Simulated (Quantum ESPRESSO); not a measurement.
The system is GeAs.

```
CELL_PARAMETERS angstrom
-1.86660 1.86660 3.02904
1.86660 -1.86660 3.02904
1.86660 1.86660 -3.02904
ATOMIC_POSITIONS crystal
As 0.41595 0.41595 0.00000
Ge 0.99805 0.99805 0.00000
```

Measurements of this composition are mostly on another form, of space group No. 12.

| Property | Result |
| --- | --- |
| Program | Quantum ESPRESSO 7.5 |
| Task | single point |
| Functional | PBE |
| Potentials or basis | SSSP 1.3 efficiency PBE |
| Cutoff | 748 eV |
| Density cutoff | 5987 eV |
| k mesh | 10 × 10 × 10 |
| Occupations | fermi-dirac, width 0.05 eV |
| Spin | no spin polarisation |

On this cell: pressure -0.1 GPa; largest force 0.017 eV/Å; band gap on the k mesh none (metal or under the smearing width).

The same run follows on a disturbed copy (atoms moved at random, drawn with an rms of 0.05 Å):

```
As Ge
1.0
    -1.86660    1.86660    3.02904
     1.86660   -1.86660    3.02904
     1.86660    1.86660   -3.02904
As Ge
1 1
Cartesian
  -0.0427 0.0608 2.5396
  0.0136 0.0646 6.0488
```

**Question.** What does the disturbed cell give?

**Answer.** The energy (extrapolated to zero smearing) moves by +3.0 meV/atom; pressure -0.2 GPa; largest force 0.208 eV/Å; band gap on the k mesh none (metal or under the smearing width).

Forces in eV/Å, atoms in the order of the input:
```
As   0.164  0.011 -0.127
Ge  -0.164 -0.011  0.127
```

Stress tensor (GPa, compression positive):
```
 0.31  0.04  0.47
 0.04  0.26  0.03
 0.47  0.03 -1.07
```

Timing: of two timed runs behind this (PBE single point; inputs of 2 atoms), the shorter needed 80 s of wall time and the longer 3.1 min, on one thread of Intel Xeon Platinum 8375C (Ice Lake). Launch command of the longer: `OMP_NUM_THREADS=1 pw.x -in pw.in > pw.out`. The hosts were shared with other jobs, which can slow a run.
